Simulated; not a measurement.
# TaN: from pressures at one cell to lattice constants

```xyz
2
Lattice="2.9380 0.0000 0.0000 -1.4690 2.5444 0.0000 0.0000 0.0000 2.8830" Properties=species:S:1:pos:R:3 pbc="T T T"
Ta    0.0000    1.6963    1.4415
N     0.0000    0.0000    0.0000
```

The cell is COD entry 1538016, as deposited and not checked against the literature; nothing was relaxed.

Spin–orbit coupling is left out, though it moves levels of the heavy atoms by tenths of an eV or more.

All-electron LAPW, scalar-relativistic.

Settings: a Γ-centred 12×12×10 k mesh, Fermi–Dirac smearing of 0.02 eV, basis error target 0.5 meV/atom, no spin polarisation.

With PBE, a Birch–Murnaghan fit over five volumes gives V0 = 10.93 Å³/atom, B0 = 334.6 GPa and B0′ = 4.30. At the listed cell (10.78 Å³/atom) the functionals give these pressures:

```tsv
functional	P (GPa)
PBE	4.85
LDA	-11.51
PBEsol	-4.78
r²SCAN	-0.14
```

**Question.** Taking the stiffness at this cell, B = B0 + B0′P = 355.4 GPa, to hold for all functionals, estimate each one's zero-pressure volume for this shape.

**Answer.** Murnaghan's form from the cell, V0 = V (1 − B0′P/B)^(−1/B0′), gives LDA 10.45, PBEsol 10.64, r²SCAN 10.77 Å³/atom, against 10.93 for PBE; in length, LDA -1.5 %, PBEsol -0.9 %, r²SCAN -0.5 % from PBE. Each functional's own stiffness differs, by 20 to 30 % at times, and the shifts of volume are uncertain by as much.

**Question.** A second LDA run at V/V(cell) = 0.96 gives 3.16 GPa. Use both LDA points to improve its estimate.

**Answer.** The mean modulus over that step is −ΔP/Δln V = 359 GPa. A Murnaghan curve with the same B0′ through both points has B0 = 378 GPa and V0 = 10.43 Å³/atom, which confirms the first estimate of 10.45.

Time and hardware: 15 timed runs behind this (inputs of 2 atoms) took 51 to 83 s of wall time each (median 55 s), on one thread of Arm Neoverse V2 or Intel Xeon Platinum 8259CL (Skylake/Cascade Lake). Launch command of the longest: `dft run input.yaml --threads 1 --pin off --max-ram 2048MiB --backend cpu --events-out ev --progress --plain --runs-dir out`. The hosts were shared with other jobs. The program was a development build.
